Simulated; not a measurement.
MnIr:

```
CELL_PARAMETERS angstrom
2.72590 0.00000 0.00000
0.00000 2.72590 0.00000
0.00000 0.00000 3.64300
ATOMIC_POSITIONS crystal
Ir 0.00000 0.00000 0.00000
Mn 0.50000 0.50000 0.50000
```

Alike in all runs: program unnamed; functional PBE; potentials or basis built-in PAW; cutoff 420 eV (not typed: the program's choice for these potentials); k mesh 10 × 10 × 7; occupations fermi-dirac, width 0.05 eV.

The same cell was started in several ways:

```csv
start,free energy over the lowest (meV/atom),net moment (μB),site or absolute moments (μB),gap
"collinear spin, ferromagnetic start of up to 5.5 μB",0.0,1.59,Ir -0.13; Mn +1.73,none (metal or under the smearing width)
"collinear spin, random start of up to 1.9 μB",0.0,1.59,Ir -0.13; Mn +1.73,none (metal or under the smearing width)
no spin polarisation,76.9,-,-,none (metal or under the smearing width)
"collinear spin, antiferromagnetic start of up to 4 μB",0.0,-1.59,Ir +0.13; Mn -1.73,none (metal or under the smearing width)
"collinear spin, ferrimagnetic start of up to 2 μB",0.0,-1.59,Ir +0.13; Mn -1.73,none (metal or under the smearing width)
"collinear spin, ferromagnetic start of up to 4 μB",0.0,1.59,Ir -0.13; Mn +1.73,none (metal or under the smearing width)
```

Allowing spin polarisation gains 77 meV/atom. A still lower state may exist.

Caveats: the starting moments weren't kept (some runs).

Run times: 6 timed runs behind this (PBE single point; inputs of 2 atoms) took 1.1 to 27 s of wall time each (median 4.7 s), on 2 threads of Arm Neoverse V2. Launch command: `dft run input.yaml --threads 2 --pin off --max-ram 5632MiB --backend cpu --events-out ev --progress --plain --runs-dir out`. The hosts were shared, and the program was a development build.
